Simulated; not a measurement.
Runs of the program on LaAg. The structure is cubic, space group Pm-3m (No. 221). Conventional cell: a = 3.760 Å, b = 3.760 Å, c = 3.760 Å, α = 90.00°, β = 90.00°, γ = 90.00°. Around La (site symmetry m-3m) lie 8 Ag at 3.26 Å. Around Ag (site symmetry m-3m) lie 8 La at 3.26 Å.

```csv
level,gap on the mesh (eV),pressure (GPa),relaxed volume (Å³/atom)
PBEsol,none,0.0,(b)
PBE,none,0.0,28.11
BLYP,none,0.0,(a)
LDA,none,0.0,25.44
RPBE,none,0.0,29.27
```

Alike in all rows: task relaxation of cell and atoms; potentials or basis built-in PAW; no spin polarisation; cell relaxed; k mesh 7 × 7 × 7; cutoff (eV) 420; smearing fermi-dirac 0.05 eV.

Question: Estimate the missing entries.

Answer: (a) 29.90; (b) 26.40.

Caveats: the plane-wave basis is chosen anew once the cell has moved, so the energies of steps on either side of that aren't comparable; the PAW data sets come from PBE, with cores solved anew for the run's functional, which leaves a small shift of forces and pressure (some runs).

A k mesh can miss the band edges, and the runs leave out spin-orbit coupling on Ag, La.

A gap of «none» marks a metal or a gap under the smearing width.

Wall time of the runs with 2 atoms in the input: PBEsol cell relaxation, 2.8 s; LDA cell relaxation, 3.6 s; RPBE cell relaxation, 3.7 s; PBE cell relaxation, 3.8 s; BLYP cell relaxation, 3.9 s. They ran on 2 threads of Arm Neoverse V2. Each time covers all that its run computed. The hosts were shared with other jobs. The program was a development build.
